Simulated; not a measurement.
input.yaml

```yaml
crystal:
  lattice:
    - [5.4109985018, 0.0, 0.0]
    - [-2.7054992509, 4.6860621624, 0.0]
    - [0.0, 0.0, 4.416]
  atoms:
    - { symbol: Sr, position: [0.0, 0.0, 0.0] }
    - { symbol: Pd, position: [0.3333333333, 0.6666666667, 0.0] }
    - { symbol: Pd, position: [0.6666666667, 0.3333333333, 0.0] }
    - { symbol: Pd, position: [0.5, 0.0, 0.5] }
    - { symbol: Pd, position: [0.5, 0.5, 0.5] }
    - { symbol: Pd, position: [0.0, 0.5, 0.5] }
basis:
  ecutwfc: 500
kpoints:
  mp_grid: { grid: [6, 6, 4] }
hamiltonian:
  xc: r2scan
scf:
  occupations: { method: gaussian, width: 0.1 }
output:
  forces: true
  stress: true
  eigenvalues: true
```

Launched with
```bash
dft run input.yaml --threads 1 --pin off --max-ram 2560MiB --backend cpu --events-out ev --progress --plain --runs-dir out
```

Computed with DFT r2SCAN, scalar-relativistic, plane waves, PAW.

Part of what the program printed, abridged (final results; tables in files aren't shown):

```
SCF 1 converged in 8 iterations: F = -38486.229429 eV  dr2 = 1.94e-9
SCF converged after 8 iterations
Free energy (F): -38486.229429 eV
Harris-Foulkes:  -38486.229429 eV  (|F-HF|=1.53e-10)
Internal energy: -38486.206004 eV  (E = F + TS)
E sigma→0 (E₀):  -38486.217717 eV
Entropy (-TS):   -0.023426 eV (-3.904 meV/atom)
Fermi energy:    15.066865 eV
--- Per-component energies (eV) ---
  E_band       = -1191.724630
  E_kinetic    = 2828.042011
  E_local      = -12658.183160  (includes V_loc(G=0)·N_el)
  E_nonlocal   = 1288.572971
  E_hartree    = 5190.073801
  E_xc         = -965.776433
  E_vxc        = -1342.711055  (∫ρ·V_xc dr)
  E_paw        = -21577.628603  (= ΣΔE_a)
  E_vpaw       = -1783.736243  (= ΣTr[D̂ρ^β])
  E_aug_tail   = 0.000569  (compensation charges beyond the density's cutoff)
  E_vtau       = 96.147408  (kinetic-family band-sum trace: ∫τ·v_τ [+ j·A + Jᵃ·Aᵃ] dr)
  E_ewald      = -12588.900690
  E_core_change = -2.406469  (= ΣΔE_core)
  E_smearing   = -0.023426  (= −TS)
--- Forces (eV/Å), atoms counted from 1 ---
  atom   1  Sr     0.00000000     0.00000000     0.00000000
  atom   2  Pd     0.00000000     0.00000000     0.00000000
  atom   3  Pd     0.00000000     0.00000000     0.00000000
  atom   4  Pd     0.00000000     0.00000000     0.00000000
  atom   5  Pd     0.00000000     0.00000000     0.00000000
  atom   6  Pd     0.00000000     0.00000000     0.00000000
--- Stress (GPa, compression-positive) ---
       -0.758060       0.000000       0.000000
        0.000000      -0.758060       0.000000
        0.000000       0.000000      -0.827757
  P = ⅓ Tr σ = -0.7813 GPa (-7.813 kbar)
--- Band table (eV; the first three rows and the last of 21) ---
  k-point 0: bands = ["-71.2632", "-71.2226", "-71.2226", "-70.9948", "-70.9936", "-36.4696", "-36.3240", "-36.2201", "-36.2201", "-36.1190", "-36.1190", "-36.0443", "-36.0045", "-36.0045", "-35.9297", "-35.8831", "-35.8676", "-35.8676", "-35.8167", "-35.8167", "-20.6737", "-2.1343", "-2.1343", "-2.1143", "8.6540", "10.0295", "10.9779", "10.9779", "11.0777", "11.1236", "11.1236", "11.4729", "11.6978", "11.6978", "12.3806", "12.4628", "12.4628", "13.0237", "13.0237", "13.2324", "13.3298", "13.3298", "13.7795", "13.8631", "13.8631", "14.1890", "14.1890", "15.3582", "15.3582", "15.4345", "17.4312", "17.7560", "18.2121", "18.2121", "18.8326", "18.8326", "19.1606", "21.5037", "21.5037", "24.1658" ...
  k-point 1: bands = ["-71.2615", "-71.2226", "-71.2226", "-70.9966", "-70.9935", "-36.5021", "-36.2653", "-36.2146", "-36.2146", "-36.1460", "-36.1460", "-36.0104", "-36.0040", "-36.0040", "-35.9441", "-35.9297", "-35.8400", "-35.8400", "-35.8231", "-35.8231", "-20.6720", "-2.1604", "-2.1329", "-2.1329", "9.1554", "10.2343", "10.4357", "10.9264", "10.9264", "11.3009", "11.3009", "11.5144", "11.5144", "11.6172", "12.6084", "12.6084", "12.8380", "12.8380", "12.8706", "13.6625", "13.7533", "13.8914", "13.8914", "13.9569", "13.9569", "14.5054", "14.5054", "14.5802", "14.5802", "15.3272", "15.4347", "17.4628", "17.8035", "17.8035", "18.3093", "18.3093", "20.3478", "22.8038", "22.8038", "23.9795" ...
  k-point 2: bands = ["-71.2598", "-71.2226", "-71.2226", "-70.9984", "-70.9935", "-36.5305", "-36.2090", "-36.2090", "-36.1688", "-36.1688", "-36.1602", "-36.0514", "-36.0034", "-36.0034", "-35.9804", "-35.9297", "-35.8296", "-35.8296", "-35.8166", "-35.8166", "-20.6703", "-2.2057", "-2.1314", "-2.1314", "9.7606", "9.7794", "10.6542", "10.6542", "11.4225", "11.6726", "11.6857", "11.6857", "11.7045", "11.7045", "12.7577", "12.7727", "12.7727", "12.8405", "12.8484", "12.8484", "13.2053", "13.2053", "13.7273", "13.9199", "13.9199", "14.4436", "14.4436", "14.6557", "15.3659", "15.3659", "15.4351", "17.1235", "17.1235", "17.5035", "17.8438", "17.8438", "21.8577", "22.7261", "23.4392", "23.4392"] ...
  k-point 20: bands = ["-71.2412", "-71.2412", "-71.2226", "-70.9960", "-70.9960", "-36.3648", "-36.3648", "-36.1694", "-36.1635", "-36.1635", "-36.1509", "-36.0626", "-36.0120", "-36.0120", "-35.9771", "-35.9771", "-35.8259", "-35.8242", "-35.8242", "-35.8199", "-20.6693", "-2.1973", "-2.1353", "-2.1353", "10.7304", "10.7304", "11.0883", "11.1736", "11.1736", "11.2612", "11.4207", "11.6957", "11.6957", "11.9783", "11.9783", "12.3940", "12.3940", "12.9950", "13.0333", "13.0333", "13.3388", "13.3736", "13.7082", "13.9948", "14.0414", "14.0414", "14.0938", "14.0938", "14.3176", "15.0205", "15.0205", "16.3712", "16.3712", "17.3208", "17.7435", "21.1157", "21.1157", "21.1649", "21.1649", "22.191 ...
```

The run converged.

The run took 13 s on 1 thread of Intel(R) Xeon(R) Platinum 8488C (Sapphire Rapids), with other jobs on the host, peak memory 0.73 GiB.

The k mesh is coarse.